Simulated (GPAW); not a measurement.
Runs of GPAW 26.7.0 on AlN. The structure is hexagonal, space group P6_3mc (No. 186). Conventional cell: a = 3.113 Å, b = 3.113 Å, c = 4.981 Å, α = 90.00°, β = 90.00°, γ = 120.00°. Al (site symmetry 3m) is surrounded by 4 N at 1.89 Å. N (site symmetry 3m) has 4 Al at 1.89 Å as nearest neighbours. 

```tsv
task	level	potentials or basis	cell	cutoff (eV)	optimizer	fmax	max steps	band path	band points	gap on the mesh (eV)	pressure (GPa)	relaxed volume (Å³/atom)	largest force (eV/Å)
relaxation of cell and atoms	M06-L+D3	GPAW PAW data sets (gpaw-data 1.2.1), pw	relaxed	800	BFGS	0.02 eV/Å	40	-	-	4.48	0.0	(a)	-
band structure	LDA	the program's PAW data sets (release 1.2.1) made for this functional, pw	as given	800	-	-	-	GMKGALHA,LM,KH	100	4.28	-3.9	-	0.12
band structure	PBE	SG15 ONCV 1.2, pw	as given	1100	-	-	-	GMKGALHA,LM,KH	80	4.23	3.1	-	0.13
relaxation of cell and atoms	RPBE+D4	the program's PAW data sets (release 1.2.1) made for this functional, pw	relaxed	800	BFGS	0.05 eV/Å	40	-	-	4.33	0.0	10.33	0.01
band structure	SCAN	GPAW PAW data sets (gpaw-data 1.2.1), pw	as given	800	-	-	-	GMKGALHA,LM,KH	100	4.90	(b)	-	-
band structure	LDA	JTH PAW 2.0, LDA, pw	as given	800	-	-	-	GMKGALHA,LM,KH	80	4.23	-5.2	-	0.12
band structure	optPBE-vdW	GPAW PAW data sets (gpaw-data 1.2.1), pw	as given	800	-	-	-	GMKGALHA,LM,KH	60	4.45	-	-	0.13
relaxation of cell and atoms	RPBE+D3(BJ)	the program's PAW data sets (release 1.2.1) made for this functional, pw	relaxed	800	LBFGS	0.05 eV/Å	100	-	-	4.76	0.0	(c)	0.03
```

Alike in all rows: no spin polarisation; k mesh 7 × 7 × 4; smearing fermi-dirac 0.05 eV.

**Question.** Fill in the values left out.

**Answer.** (a) 10.21; (b) -1.3; (c) 9.82.

Caveats: the real-space grid changes only in steps as the cell moves (some runs); the PAW data sets were made with another functional, which shifts forces and pressure a little (some runs); the forces don't sum to zero, a sign of grid noise (some runs); the program truncates these outside data sets (some runs).

The runs don't all hold the same shells in valence.

Wall times with 4 atoms in the input: optPBE-vdW band structure, 47 s; LDA band structure (2 runs), 55 to 74 s each; RPBE+D3(BJ) cell relaxation, 85 s; PBE band structure, 2.3 min; RPBE+D4 cell relaxation, 2.6 min; SCAN band structure, 3.9 min; M06-L+D3 cell relaxation, 20 min. They ran on one thread of Arm Neoverse V1 or Arm Neoverse V2. The times give a sense of scale, and aren't a controlled comparison. The hosts were shared, so the times are rough.
